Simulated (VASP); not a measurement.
**Sr2N under changes of volume**

One of the cells (30.400 Å³/atom); the others are scaled copies at fixed shape and fractional positions:

```
Sr N
1.0
     1.93315    1.11610    7.04485
    -1.93315    1.11610    7.04485
     0.00000   -2.23220    7.04485
Sr N
2 1
Cartesian
  0.0000 0.0000 15.4641
  0.0000 0.0000 5.6705
  0.0000 0.0000 0.0000
```

The cell comes from a database or a generator and needn't be the stable form of this composition.

```yaml
Program: VASP 6.6.1
Functional: PBE
Potentials_or_basis: VASP PAW PBE potentials, release 64 (Sr_sv, N)
Cutoff: 520 eV
k_mesh: 8 × 8 × 8
Occupations: fermi-dirac, width 0.05 eV
Spin: no spin polarisation
```

```csv
volume (Å³/atom),energy over the lowest point (meV/atom),pressure (GPa),largest force (eV/Å)
28.015,22.58,3.5,0.603
28.612,11.42,2.4,0.436
29.208,?,?,?
30.400,0.00,-0.3,0.008
30.996,2.41,-1.0,0.115
31.592,7.44,-1.7,0.228
```

Q: What does the run at 29.208 Å³/atom give?

A: Energy over the lowest point 4.18 meV/atom; pressure 1.4 GPa; largest force 0.282 eV/Å.

Worked out: A Birch-Murnaghan fit of order 3 (a polynomial in V^(-2/3)) to the other rows has its minimum at 30.20 Å³/atom with B0 = V·E''(V) = 41 GPa and B' = 4.0 at fixed shape and positions, which overstates the stiffness. It gives 4.19 meV/atom at 29.208 Å³/atom, against the run's 4.18, and -dE/dV = 1.5 GPa, against 1.4.

Energies are extrapolated to zero smearing.

Timing: 6 timed runs behind this (PBE equation of state; inputs of 3 atoms) took 3.6 to 5 min of wall time each (median 4.2 min), on one MPI rank of AMD EPYC 9R45 (Zen 5). Launch command: `mpirun -np 1 vasp_std > vasp.out`. The hosts were shared with other jobs, which can slow a run.
